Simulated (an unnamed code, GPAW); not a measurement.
# CdIn$_{2}$Se$_{4}$ with GLLB-SC from a Python script

These are simulated results from GPAW 26.7.0, not measurements. The cell began as a database structure and was relaxed with r2SCAN in plane waves (unnamed code). It may be hypothetical. All runs are without spin polarisation.

The symmetry is I-4 (No. 82, tetragonal); conventional cell a = 5.941 Å, c = 11.659 Å, 29.40 Å³ an atom. Cd has 4 Se at 2.67 Å; In has 4 Se at 2.61 Å; Se has 2 In at 2.61 Å and 1 Cd at 2.67 Å.

GLLB-SC is a model potential. Its fundamental gap is the Kohn-Sham gap plus a derivative discontinuity, which the script evaluates at the band edges among the listed k points. Its total energy isn't variational and serves nothing here.

Input script:

```python
import json
from ase import Atoms
from gpaw import GPAW, PW, FermiDirac

atoms = Atoms(['Cd', 'In', 'In', 'Se', 'Se', 'Se', 'Se'],
              cell=[[-2.97064718, 2.97064718, 5.82929748], [2.97064718, -2.97064718, 5.82929748], [2.97064718, 2.97064718, -5.82929748]],
              scaled_positions=[[0.0, 0.0, 0.0], [0.5, 0.5, 0.0], [0.25, 0.75, 0.5], [0.864366342, 0.373161005, 0.965594436], [0.626838995, 0.592433432, 0.491205338], [0.101228094, 0.135633658, 0.508794662], [0.407566568, 0.898771906, 0.034405564]],
              pbc=True)
calc = GPAW(mode=PW(400), xc='GLLBSC', kpts={'size': (4, 4, 4), 'gamma': True},
            occupations=FermiDirac(0.02), maxiter=100, legacy_gpaw=True, txt='gpaw.txt')
atoms.calc = calc
res = {'energy': atoms.get_potential_energy(force_consistent=True)}
res['electrons'] = calc.get_number_of_electrons()
res['k'] = calc.get_ibz_k_points().tolist()
res['levels'] = [calc.get_eigenvalues(kpt=i).tolist() for i in range(len(res['k']))]
points = [[0.0, 0.0, 0.0], [0.0, 0.0, 0.5], [0.25, 0.25, 0.25], [0.0, 0.5, 0.0], [0.5, 0.5, -0.5], [0.314925, 0.685075, -0.314925], [-0.314925, 0.314925, 0.314925], [-0.129849, 0.129849, 0.5], [0.5, 0.5, -0.129849]]
bands = calc.fixed_density(kpts=points, symmetry='off', nbands=round(res['electrons']) // 2 + 6, convergence={'bands': -2}, txt='bands.txt')
res['points'] = [bands.get_eigenvalues(kpt=i).tolist() for i in range(len(points))]
homo, lumo = bands.get_homo_lumo()
potential = calc.hamiltonian.xc.response.calculate_discontinuity_potential(homo, lumo)
res['discontinuity'] = bands.hamiltonian.xc.response.calculate_discontinuity(potential)
json.dump(res, open('results.json', 'w'))
print('free energy (eV):', round(res['energy'], 5))
```

Command: `python run.py`.

The log gpaw.txt, trimmed of paths, versions and times, then the last line on the terminal. An iter line gives the energy in eV and the logarithms of the changes of orbitals (plane waves alone) and density (c: converged):

```
___ ___ ___ _ _ _
 |   |   |_  | | | |

 | | | | | . | | | |

 |__ |  _|___|_____|  26.7.0
 |___|_|

Input parameters:
  kpts: {gamma: True,
         size: (4, 4, 4)}
  maxiter: 100
  mode: {ecut: 400.0,
         name: pw}
  occupations: {fixmagmom: False,
                name: fermi-dirac,
                width: 0.02}
  xc: GLLBSC

System changes: positions, numbers, cell, pbc, initial_charges, initial_magmoms

Initialize ...

species:
  Cd:
    name:    Cadmium
    Z:       48.0
    valence: 12
    core:    36
    charge:  0.0  # [|e|]
    compensation charges:
      type: gauss
      rc: 0.38  # [Å]
      lmax: 2
    cutoffs:
      filter: 2.12  # [Å]
      core: 2.62  # [Å]
    projectors
    | kind |    occ | energy [eV] | rcut [Å] |

    |------|--------|-------------|----------|

    |   5s |  2.000 |      -8.047 |    1.191 |

    |   5p |  0.000 |      -3.235 |    1.228 |

    |   4d | 10.000 |     -14.478 |    1.164 |

    |    s |        |      19.165 |    1.191 |

    |    p |        |      23.976 |    1.228 |

    |    d |        |      12.733 |    1.164 |

    Using partial waves for Cd as LCAO basis

  In:
    name:    Indium
    Z:       49.0
    valence: 13
    core:    36
    charge:  0.0  # [|e|]
    compensation charges:
      type: gauss
      rc: 0.36  # [Å]
      lmax: 2
    cutoffs:
      filter: 2.09  # [Å]
      core: 2.48  # [Å]
    projectors
    | kind |    occ | energy [eV] | rcut [Å] |

    |------|--------|-------------|----------|

    |   5s |  2.000 |      -8.515 |    1.185 |

    |   5p |  1.000 |      -2.998 |    1.244 |

    |   4d | 10.000 |     -19.723 |    1.148 |

    |    s |        |      18.697 |    1.185 |

    |    p |        |      24.213 |    1.244 |

    |    d |        |       7.489 |    1.148 |

    Using partial waves for In as LCAO basis

  Se:
    name:    Selenium
    Z:       34.0
    valence: 6
    core:    28
    charge:  0.0  # [|e|]
    compensation charges:
      type: gauss
      rc: 0.27  # [Å]
      lmax: 2
    cutoffs:
      filter: 1.77  # [Å]
      core: 2.61  # [Å]
    projectors
    | kind |    occ | energy [eV] | rcut [Å] |

    |------|--------|-------------|----------|

    |   4s |  2.000 |     -19.929 |    0.847 |

    |   4p |  4.000 |      -9.440 |    1.005 |

    |    s |        |       7.282 |    0.847 |

    |    p |        |      17.771 |    1.005 |

    |    d |        |       0.000 |    0.847 |

    Using partial waves for Se as LCAO basis

Reference energy: -736137.658613  # eV

Spin-paired calculation

Convergence criteria:
 Maximum [total energy] change in last 3 cyles: 0.0005 eV / valence electron
 Maximum integral of absolute [dens]ity change: 0.0001 electrons / valence electron
 Maximum integral of absolute [eigenst]ate change: 4e-08 eV^2 / valence electron
 Maximum number of scf [iter]ations: 100
 (Square brackets indicate name in SCF output, whereas a 'c' in
 the SCF output indicates the quantity has converged.)

Symmetries present (total): 4

  ( 1  0  0)  ( 0  1  0)  ( 0  0  1)  (-1 -1 -1)
  ( 0  1  0)  ( 1  0  0)  (-1 -1 -1)  ( 0  0  1)
  ( 0  0  1)  (-1 -1 -1)  ( 0  1  0)  ( 1  0  0)

64 k-points: 4 x 4 x 4 Monkhorst-Pack grid + [1/8,1/8,1/8]
14 k-points in the irreducible part of the Brillouin zone
       k-points in crystal coordinates                weights
   0:     0.00000000    0.00000000    0.00000000          1/64
   1:     0.25000000   -0.25000000    0.00000000          4/64
   2:     0.25000000   -0.25000000    0.25000000          4/64
   3:     0.25000000    0.00000000    0.00000000          8/64
   4:     0.25000000    0.25000000   -0.25000000          2/64
   5:     0.25000000    0.25000000    0.25000000          2/64
   6:     0.50000000    0.00000000    0.25000000          8/64
   7:     0.50000000    0.00000000    0.50000000          4/64
   8:     0.50000000    0.25000000    0.00000000          8/64
   9:     0.50000000    0.25000000    0.25000000          8/64
          ...
  13:     0.50000000    0.50000000    0.50000000          1/64

Wave functions: Plane wave expansion
  Cutoff energy: 400.000 eV
  Number of coefficients (min, max): 3722, 3755
  Pulay-stress correction: 0.000000 eV/Ang^3 (de/decut=0.000000)
  Using FFTW library
  ScaLapack parameters: grid=1x1, blocksize=None
  Wavefunction extrapolation:
    Improved wavefunction reuse through dual PAW basis

Occupation numbers: Fermi-Dirac:
  width: 0.0200  # eV

Eigensolver
   Davidson(niter=2)

Densities:
  Coarse grid: 35*35*35 grid
  Fine grid: 70*70*70 grid
  Total Charge: 0.000000

Density mixing:
  Method: separate
  Backend: msr1
  Linear mixing parameter: 0.05
  old densities: 10
  Width of damping distribution: 1.1
  Damping of long wavelength oscillations: 20

Hamiltonian:
  XC and Coulomb potentials evaluated on a 70*70*70 grid
  Using the GLLBSC Exchange-Correlation functional
  External potential:
    NoExternalPotential

XC parameters: GLLBSC functional being used consists of
  -----------------------------------------------------------------------
  | Weight | Module     | Description                                   |

  -----------------------------------------------------------------------
  |  1.000 | SCREENING  | GGA_X_PBE_SOL with 2 nearest neighbor stencil |

  |  1.000 | RESPONSE   | eps=0.0500 eV                                 |

  |  1.000 | XC         | GGA_C_PBE_SOL with 2 nearest neighbor stencil |

  -----------------------------------------------------------------------

Total number of cores used: 1

Number of atoms: 7
Number of atomic orbitals: 43
Number of bands in calculation: 42
Number of valence electrons: 62
Bands to converge: occupied

... initialized

Initializing position-dependent things.

Density initialized from atomic densities
Creating initial wave functions:
  42 bands from LCAO basis set
Positions:
   0 Cd     0.000000    0.000000    0.000000    ( 0.0000,  0.0000,  0.0000)
   1 In     0.000000    0.000000    5.829297    ( 0.0000,  0.0000,  0.0000)
   2 In     2.970647    0.000000    2.914649    ( 0.0000,  0.0000,  0.0000)
   3 Se     1.409243    4.327638    1.585178    ( 0.0000,  0.0000,  0.0000)
   4 Se     1.356991    1.561405    4.244120    ( 0.0000,  0.0000,  0.0000)
   5 Se     1.613656    1.409243   -1.585178    ( 0.0000,  0.0000,  0.0000)
   6 Se     1.561405   -1.356991    7.414475    ( 0.0000,  0.0000,  0.0000)

Unit cell:
           periodic     x           y           z      points  spacing
  1. axis:    yes   -2.970647    2.970647    5.829297    35     0.1512
  2. axis:    yes    2.970647   -2.970647    5.829297    35     0.1512
  3. axis:    yes    2.970647    2.970647   -5.829297    35     0.1200

  Lengths:   7.185416   7.185416   7.185416
  Angles:  131.159367 131.159367  71.560001

Effective grid spacing dv^(1/3) = 0.1687

iter:   1   -30.663443
iter:   2   -28.920863   -1.06  -1.05
iter:   3   -26.704144   -1.75  -1.08
iter:   4   -26.089270   -1.98  -1.43
iter:   5   -26.071300   -2.46  -1.46
iter:   6   -25.897690   -3.32  -1.82
iter:   7   -25.899670   -4.06  -1.98
iter:   8   -25.880759c  -3.49  -2.10
iter:   9   -25.907321c  -4.26  -2.51
iter:  10   -25.903834c  -4.62  -2.95
iter:  11   -25.903541c  -5.82  -3.78
iter:  12   -25.901310c  -6.19  -3.71
iter:  13   -25.899079c  -7.38  -4.38c
iter:  14   -25.899933c  -8.11c -4.72c

Converged after 14 iterations.

Energy contributions relative to reference atoms: (reference = -736137.658613)

Kinetic:       +169.491494
Potential:     -158.495404
External:        +0.000000
XC:             -38.647565
Entropy (-ST):   -0.000000
Local:           +1.751542
SIC:             +0.000000
--------------------------
Free energy:    -25.899933
Extrapolated:   -25.899933

GLLBSC response reference energy: 2.16168 eV (from HOMO)

Showing only first 2 kpts
 Kpt  Band  Eigenvalues  Occupancy
  0    29      2.16156    2.00000
  0    30      2.16158    2.00000
  0    31      3.53891    0.00000
  0    32      5.37357    0.00000

  1    29      1.59592    2.00000
  1    30      2.03145    2.00000
  1    31      4.83561    0.00000
  1    32      5.52414    0.00000

Fermi level: 2.93883

Gap: 1.377 eV
Transition (v -> c):
  (s=0, k=0, n=30, [0.00, 0.00, 0.00]) -> (s=0, k=0, n=31, [0.00, 0.00, 0.00])
No difference between direct/indirect transitions

free energy (eV): -25.89993
```

The gap in the log is over the mesh alone; results.json adds the listed points. GLLB-SC gives a gap of 2.00 eV (1.377 eV Kohn-Sham over the listed points plus 0.624 eV discontinuity). On the same cell, plane-wave PBE (unnamed code, 6×6×6 k points and the special points) gives a gap of 1.03 eV and r2SCAN a gap of 1.46 eV; on shared hosts these took about 52 and 110 core-seconds on the 7-atom cell. Semilocal gaps usually lie below measured ones.

Spin-orbit coupling is left out, which matters wherever the heavy atoms make up the band edges.
